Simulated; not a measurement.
Input deck for the program, then the block of the output on the nuclei.

The start is a COD entry.

```yaml
crystal:
  lattice:
    - [7.7523, 0.0, 0.0]
    - [-3.87615, 6.7136887378, 0.0]
    - [0.0, 0.0, 5.6198]
  atoms:
    - { symbol: Si, position: [0.0821, 0.5089, 0.6828] }
    - { symbol: Si, position: [0.4911, 0.5732, 0.6828] }
    - { symbol: Si, position: [0.4268, 0.9179, 0.6828] }
    - { symbol: Si, position: [0.5089, 0.0821, 0.1828] }
    - { symbol: Si, position: [0.5732, 0.4911, 0.1828] }
    - { symbol: Si, position: [0.9179, 0.4268, 0.1828] }
    - { symbol: Si, position: [0.2563, 0.1712, 0.4726] }
    - { symbol: Si, position: [0.8288, 0.0851, 0.4726] }
    - { symbol: Si, position: [0.9149, 0.7437, 0.4726] }
    - { symbol: Si, position: [0.1712, 0.2563, 0.9726] }
    - { symbol: Si, position: [0.0851, 0.8288, 0.9726] }
    - { symbol: Si, position: [0.7437, 0.9149, 0.9726] }
    - { symbol: "N", position: [0.0, 0.0, 0.5] }
    - { symbol: "N", position: [0.0, 0.0, 0.0] }
    - { symbol: "N", position: [0.3333333333, 0.6666666667, 0.6351] }
    - { symbol: "N", position: [0.6666666667, 0.3333333333, 0.1351] }
    - { symbol: "N", position: [0.6533, 0.6109, 0.4592] }
    - { symbol: "N", position: [0.3891, 0.0424, 0.4592] }
    - { symbol: "N", position: [0.9576, 0.3467, 0.4592] }
    - { symbol: "N", position: [0.6109, 0.6533, 0.9592] }
    - { symbol: "N", position: [0.0424, 0.3891, 0.9592] }
    - { symbol: "N", position: [0.3467, 0.9576, 0.9592] }
    - { symbol: "N", position: [0.3169, 0.3198, 0.7288] }
    - { symbol: "N", position: [0.6802, 0.9971, 0.7288] }
    - { symbol: "N", position: [0.0029, 0.6831, 0.7288] }
    - { symbol: "N", position: [0.3198, 0.3169, 0.2288] }
    - { symbol: "N", position: [0.9971, 0.6802, 0.2288] }
    - { symbol: "N", position: [0.6831, 0.0029, 0.2288] }
kpoints:
  mp_grid: { grid: [4, 4, 5] }
scf:
  occupations: { method: fermi_dirac, width: 0.02 }
hamiltonian:
  xc: pbe
  pseudopotentials: { kind: paw }
output:
  forces: true
  stress: true
  populations: true
  efg:
    quadrupole_moments_barn: { "N": 0.02044 }
    contact_densities: true
relax:
  f_tol: 0.02
  max_steps: 60
```

```sh
dft run input.yaml --threads 1 --pin off --max-ram 2560MiB --backend cpu --events-out ev --progress --plain --runs-dir out
```

The run relaxes the ions first, and the block belongs to the relaxed positions.

Of the output, the block on the nuclei alone is shown; the set-up, the SCF iterations, energies, forces and stress are cut. One atom of each set with nearly equal values is shown.

```
--- PAW observables at the nuclei: V_zz in 10²¹ V/m², potentials from the cell's mean, atoms counted from 1 ---
  atom   1  Si V_zz =    +1.562265   η = 0.9522   by run symmetry: allowed
            electrostatic potential = -1359.825265 V   contact ρ = 12804.439487 e/Å³
  atom   7  Si V_zz =    +0.882134   η = 0.7243   by run symmetry: allowed
            electrostatic potential = -1359.801383 V   contact ρ = 12804.215569 e/Å³
  atom  13  N  V_zz =    -5.484030   η = 0.0000   by run symmetry: allowed   C_q = -2.7104 MHz
            electrostatic potential = -516.025794 V   contact ρ = 1411.697239 e/Å³
  atom  15  N  V_zz =    -3.779887   η = 0.0000   by run symmetry: allowed   C_q = -1.8682 MHz
            electrostatic potential = -516.410926 V   contact ρ = 1412.283656 e/Å³
  atom  17  N  V_zz =    -4.520844   η = 0.1231   by run symmetry: allowed   C_q = -2.2344 MHz
            electrostatic potential = -515.918225 V   contact ρ = 1411.854189 e/Å³
  atom  23  N  V_zz =    -4.363736   η = 0.1141   by run symmetry: allowed   C_q = -2.1567 MHz
            electrostatic potential = -516.025115 V   contact ρ = 1411.864945 e/Å³
```

The relaxation (5 steps) took 2.3 min of wall time (2.3 min of CPU time) and 0.72 GiB at its peak, on 1 thread of Arm Neoverse V2 (aarch64; 8 cores open to the job, memory cap 2.5 GiB, no GPU), a shared host with a load of 0.5 a core.

At this cell the PBE pressure is 5 GPa, so with PBE the cell would grow if it were relaxed.
